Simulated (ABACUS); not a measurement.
# Pa (I4/mmm) in ABACUS: notebook, part 2 of 2

ABACUS 3.10.1. Earlier steps stand in the parts before.

### 3 Single point, PBE (cell strained at random at fixed volume)

Contents of INPUT:

```
INPUT_PARAMETERS
suffix              Pa
calculation         scf
basis_type          lcao
pseudo_dir          ./
orbital_dir         ./
symmetry            1
dft_functional      pbe
ecutwfc             100
pseudo_rcut         10
nspin               1
nbands              16
ks_solver           genelpa
smearing_method     fd
smearing_sigma      0.00367493
scf_thr             1e-07
scf_nmax            100
mixing_type         broyden
mixing_beta         0.7
cal_force           1
cal_stress          1
out_mul             1
```

Contents of STRU:

```
ATOMIC_SPECIES
Pa 231.0359 Pa.upf

NUMERICAL_ORBITAL
Pa_confined-atom_8au_3s2p3d2f.orb

LATTICE_CONSTANT
1.8897261246

LATTICE_VECTORS
-1.9488140000 1.8970040000 1.5738600000
1.9780510000 -1.9803740000 1.7103580000
1.9455040000 1.9770640000 -1.6749190000

ATOMIC_POSITIONS
Direct

Pa
0.0
1
-0.0298700000 -0.0350100000 -0.0315840000 1 1 1
```

Contents of KPT:

```
K_POINTS
0
Gamma
11 11 11 0 0 0
```

Potentials or basis: PseudoDojo NC SR 0.4.1 PBE standard, unnamed-code NC actinides, DZP LCAO (the cutoffs set its grid).

Started as:

```sh
$ OMP_NUM_THREADS=1 mpirun -np 4 abacus > log
```

Hardware: 4 MPI ranks of Intel Xeon Platinum 8175M at 2.50GHz (Skylake/Cascade Lake), shared host.

The run converged. Its results:

```
Free energy            : -5260.1773 eV
Pressure               : 0.7 GPa
Band gap on the k mesh : none (metal or under the smearing width)
```

Stress tensor (GPa, compression positive):
```
 3.22 -0.14 -1.37
-0.14  2.12  3.35
-1.37  3.35 -3.26
```

Caveat: the atomic orbitals were generated for these runs and aren't a published set; spin-orbit coupling is left out, which moves the levels of the heavy elements; the basis of atomic orbitals isn't converged, which shifts pressures, moduli and gaps.

### 4 Single point, PBE

INPUT is that of step 3.

Contents of STRU:

```
ATOMIC_SPECIES
Pa 231.0359 Pa.upf

NUMERICAL_ORBITAL
Pa_confined-atom_8au_4s3p4d3f.orb

LATTICE_CONSTANT
1.8897261246

LATTICE_VECTORS
-1.9625000000 1.9625000000 1.6190000000
1.9625000000 -1.9625000000 1.6190000000
1.9625000000 1.9625000000 -1.6190000000

ATOMIC_POSITIONS
Direct

Pa
0.0
1
0.0000000000 0.0000000000 0.0000000000 1 1 1
```

KPT is that of step 3.

Potentials or basis: PseudoDojo NC SR 0.4.1 PBE standard, unnamed-code NC actinides, TZDP LCAO (the cutoffs set its grid).

Started as:

```sh
$ OMP_NUM_THREADS=1 mpirun -np 4 abacus > log
```

running log:

```text
[... set-up lines left out ...]
 LCAO ALGORITHM --------------- ION=   1  ELEC=   1--------------------------------

 Density error is 0.0928381441951
----------------------------------------------------------
     Energy           Rydberg                 eV
----------------------------------------------------------
 E_KohnSham     -386.4748933577      -5258.2606836069
 E_Harris       -396.1878903477      -5390.4127873277
 E_Fermi        1.8835100085         25.6264683551
----------------------------------------------------------
[... 89 lines left out ...]
 LCAO ALGORITHM --------------- ION=   1  ELEC=  10--------------------------------

 Density error is 3.29097809351e-09
----------------------------------------------------------
     Energy           Rydberg                 eV
----------------------------------------------------------
 E_KohnSham     -386.6267146834      -5260.3263187144
 E_KS(sigma->0) -386.6259530429      -5260.3159560642
 E_Harris       -386.6267147919      -5260.3263201906
 E_band         -39.3586896138       -535.5024445608
 E_one_elec     -139.2567141899      -1894.6847977400
 E_Hartree      70.6086248238        960.6796255479
 E_xc           -41.6471493399       -566.6385364791
 E_Ewald        -276.3299526965      -3759.6618847427
 E_entropy(-TS) -0.0015232809        -0.0207253005
 E_descf        0.0000000000         0.0000000000
 E_exx          0.0000000000         0.0000000000
 E_Fermi        1.7903574127         24.3590622692
----------------------------------------------------------

 charge density convergence is achieved
 final etot is -5260.3263187 eV
 EFERMI = 24.359062269 eV

 STATE ENERGY(eV) AND OCCUPATIONS    NSPIN == 1
 1/126 kpoint (Cartesian) = 0.0000 0.0000 0.0000 (723 pws)
       1       -65.3951     0.00150263
       2       -65.3341     0.00150263
       3       -65.3292     0.00150263
       4       -65.3292     0.00150263
       5       -65.3208     0.00150263
       6       -17.6416     0.00150263
[... 8 lines left out ...]
      15        26.2103    1.25035e-19
      16        26.2103    1.25035e-19
[... 73 lines left out ...]
 6/126 kpoint (Cartesian) = 0.11581 0.0000 -0.14038 (707 pws)
       1       -65.3959      0.0120210
       2       -65.3325      0.0120210
       3       -65.3280      0.0120210
       4       -65.3266      0.0120210
       5       -65.3186      0.0120210
       6       -17.0806      0.0120210
[... 8 lines left out ...]
      15        26.1592    2.77885e-18
      16        26.4471    8.78214e-21

[... levels at 120 further k points ...]

 correction force for each atom along direction 1 is -1.43142e-13
 correction force for each atom along direction 2 is -3.72568e-14
 correction force for each atom along direction 3 is 1.84290e-13
------------------------------------------------------------------------------------------
 TOTAL-FORCE (eV/Angstrom)
------------------------------------------------------------------------------------------
                       Pa1         0.0000000000         0.0000000000         0.0000000000
------------------------------------------------------------------------------------------

----------------------------------------------------------------
 TOTAL-STRESS (KBAR)
----------------------------------------------------------------
         1.7729096798         0.0000000000         0.0000000000
         0.0000000000         1.7729096798        -0.0000000000
         0.0000000000        -0.0000000000       -27.4049685012
----------------------------------------------------------------
 TOTAL-PRESSURE: -7.953050 KBAR

 --------------------------------------------
 !FINAL_ETOT_IS -5260.3263187144475523 eV
 --------------------------------------------
```

stdout:

```text
[... set-up lines left out ...]
 Self-consistent calculations for electrons
 ---------------------------------------------------------
 SPIN    KPOINTS         PROCESSORS  THREADS     NBASE
 1       126             4           4           54
 ---------------------------------------------------------
[... 23 lines left out ...]
 TOTAL-STRESS (KBAR)
----------------------------------------------------------------
         1.7729096798         0.0000000000         0.0000000000
         0.0000000000         1.7729096798        -0.0000000000
         0.0000000000        -0.0000000000       -27.4049685012
----------------------------------------------------------------
 TOTAL-PRESSURE: -7.953050 KBAR
```

On 4 MPI ranks of Intel Xeon Platinum 8175M at 2.50GHz (Skylake/Cascade Lake), shared host.

What came out:

```
Free energy            : -5260.3263 eV
Pressure               : -0.8 GPa
Band gap on the k mesh : none (metal or under the smearing width)
```

Levels at points of the mesh, in eV from the Fermi level:
```csv
k point,band 9,band 10,band 11,band 12,band 13,band 14,band 15,band 16
"(0.00, 0.00, 0.00)",-16.08,-4.64,-0.38,-0.38,-0.12,0.56,1.85,1.85
```

Caveat: the atomic orbitals were generated for these runs and aren't a published set; spin-orbit coupling is left out, which moves the levels of the heavy elements; the basis of atomic orbitals isn't converged, which shifts pressures, moduli and gaps.

### 5 Single point, LDA

Contents of INPUT:

```
INPUT_PARAMETERS
suffix              Pa
calculation         scf
basis_type          pw
pseudo_dir          ./
symmetry            1
dft_functional      pz
ecutwfc             133
pseudo_rcut         10
nspin               1
nbands              26
ks_solver           dav
smearing_method     fd
smearing_sigma      0.00367493
scf_thr             1e-08
scf_nmax            100
mixing_type         broyden
mixing_beta         0.7
cal_force           1
cal_stress          1
out_chg             1
out_pot             2
out_elf             1
```

Edit STRU of step 4 so:

```diff
@@ -2,5 +2,2 @@
 Pa 231.0359 Pa.upf
-
-NUMERICAL_ORBITAL
-Pa_confined-atom_8au_4s3p4d3f.orb
 
@@ -15,3 +12,3 @@
 ATOMIC_POSITIONS
-Direct
+Cartesian
```

Contents of KPT:

```
K_POINTS
0
Gamma
9 9 9 0 0 0
```

Potentials or basis: PseudoDojo NC SR 0.4.1 LDA standard, unnamed-code NC actinides, plane waves.

Started as:

```sh
$ OMP_NUM_THREADS=1 mpirun -np 4 abacus > log
```

Hardware: 4 MPI ranks of Intel Xeon Platinum 8488C (Sapphire Rapids), shared host.

The run converged. Its results:

- Free energy: -12791.5575 eV
- Pressure: -7.0 GPa
- Band gap on the k mesh: none (metal or under the smearing width)

Stress tensor (GPa, compression positive):
```
-6.36  0.00  0.00
 0.00 -6.36  0.00
 0.00  0.00 -8.38
```

Levels at points of the mesh, in eV from the Fermi level:
| k point | band 13 | band 14 | band 15 | band 16 | band 17 | band 18 | band 19 | band 20 |
| --- | --- | --- | --- | --- | --- | --- | --- | --- |
| (0.00, 0.00, 0.00) | -16.05 | -4.61 | -0.28 | -0.28 | -0.08 | 0.62 | 1.89 | 1.89 |

Caveat: spin-orbit coupling is left out, which moves the levels of the heavy elements.

### 6 Single point, PBE

Contents of INPUT:

```
INPUT_PARAMETERS
suffix              Pa
calculation         scf
basis_type          lcao
pseudo_dir          ./
orbital_dir         ./
symmetry            1
dft_functional      pbe
ecutwfc             100
pseudo_rcut         7
nspin               1
nbands              22
ks_solver           genelpa
smearing_method     fd
smearing_sigma      0.00367493
scf_thr             1e-07
scf_nmax            100
mixing_type         broyden
mixing_beta         0.7
cal_force           1
cal_stress          1
out_mul             1
out_chg             1
```

Contents of STRU:

```
ATOMIC_SPECIES
Pa 231.0359 Pa.upf

NUMERICAL_ORBITAL
Pa_confined-atom_8au_3s2p3d2f.orb

LATTICE_CONSTANT
6.0718678042

LATTICE_VECTORS
-0.6107819932 0.6107819932 0.5038756927
0.6107819932 -0.6107819932 0.5038756927
0.6107819932 0.6107819932 -0.5038756927

ATOMIC_POSITIONS
Cartesian

Pa
0.0
1
0.0000000000 0.0000000000 0.0000000000 1 1 1
```

Contents of KPT:

```
K_POINTS
0
Gamma
10 10 10 0 0 0
```

Potentials or basis: PseudoDojo NC SR 0.4.1 PBE standard, unnamed-code NC actinides, DZP LCAO (the cutoffs set its grid).

Started as:

```sh
$ OMP_NUM_THREADS=1 mpirun -np 4 abacus > log
```

On 4 MPI ranks of Intel Xeon 6975P-C (Granite Rapids), shared host.

It converged, with:

```
Free energy            : -5260.2085 eV
Pressure               : 0.8 GPa
Band gap on the k mesh : none (metal or under the smearing width)
```

Stress tensor (GPa, compression positive):
```
 2.21  0.00  0.00
 0.00  2.21  0.00
 0.00  0.00 -1.92
```

Levels at points of the mesh, in eV from the Fermi level:
| k point | band 9 | band 10 | band 11 | band 12 | band 13 | band 14 |
| --- | --- | --- | --- | --- | --- | --- |
| (0.00, 0.00, 0.00) | -16.06 | -4.57 | -0.37 | -0.37 | -0.09 | 0.56 |
| (0.50, 0.00, 0.50) | -16.92 | -3.49 | -1.86 | 0.06 | 0.86 | 0.93 |
| (0.50, 0.50, 0.00) | -16.28 | -3.03 | -0.49 | 0.21 | 1.12 | 1.23 |
| (0.50, 0.50, 0.50) | -17.76 | -3.99 | -3.30 | 0.48 | 1.09 | 1.09 |

Caveat: the atomic orbitals were generated for these runs and aren't a published set; spin-orbit coupling is left out, which moves the levels of the heavy elements; the basis of atomic orbitals isn't converged, which shifts pressures, moduli and gaps.

### 7 Overview

```csv
level,potentials or basis,cell,k mesh,cutoff (eV),orbital files,radial cutoff of the potentials (pseudo_rcut),SCF threshold on the density,eigensolver,gap on the mesh (eV),pressure (GPa)
PBE,"PseudoDojo NC SR 0.4.1 PBE standard, unnamed-code NC actinides, DZP LCAO (the cutoffs set its grid)",as given,11 × 11 × 11,1361,Pa Pa_confined-atom_8au_3s2p3d2f.orb,10 bohr,1e-07,genelpa,none,0.4
PBE,"PseudoDojo NC SR 0.4.1 PBE standard, unnamed-code NC actinides, DZP LCAO (the cutoffs set its grid)",cell strained at random at fixed volume,11 × 11 × 11,1361,Pa Pa_confined-atom_8au_3s2p3d2f.orb,10 bohr,1e-07,genelpa,none,0.7
PBE,"PseudoDojo NC SR 0.4.1 PBE standard, unnamed-code NC actinides, TZDP LCAO (the cutoffs set its grid)",as given,11 × 11 × 11,1361,Pa Pa_confined-atom_8au_4s3p4d3f.orb,10 bohr,1e-07,genelpa,none,-0.8
LDA,"PseudoDojo NC SR 0.4.1 LDA standard, unnamed-code NC actinides, plane waves",as given,9 × 9 × 9,1810,-,10 bohr,1e-08,dav,none,-7.0
PBE,"PseudoDojo NC SR 0.4.1 PBE standard, unnamed-code NC actinides, DZP LCAO (the cutoffs set its grid)",as given,10 × 10 × 10,1361,Pa Pa_confined-atom_8au_3s2p3d2f.orb,7 bohr,1e-07,genelpa,none,0.8
```

Alike in all rows: task single point; no spin polarisation; smearing fermi-dirac 0.05 eV.

Caveats: spin-orbit coupling is left out, which moves the levels of the heavy elements; the atomic orbitals were generated for these runs and aren't a published set (some runs); the basis of atomic orbitals isn't converged, which shifts pressures, moduli and gaps (some runs).

Absolute energies hang on the potentials; compare differences alone.
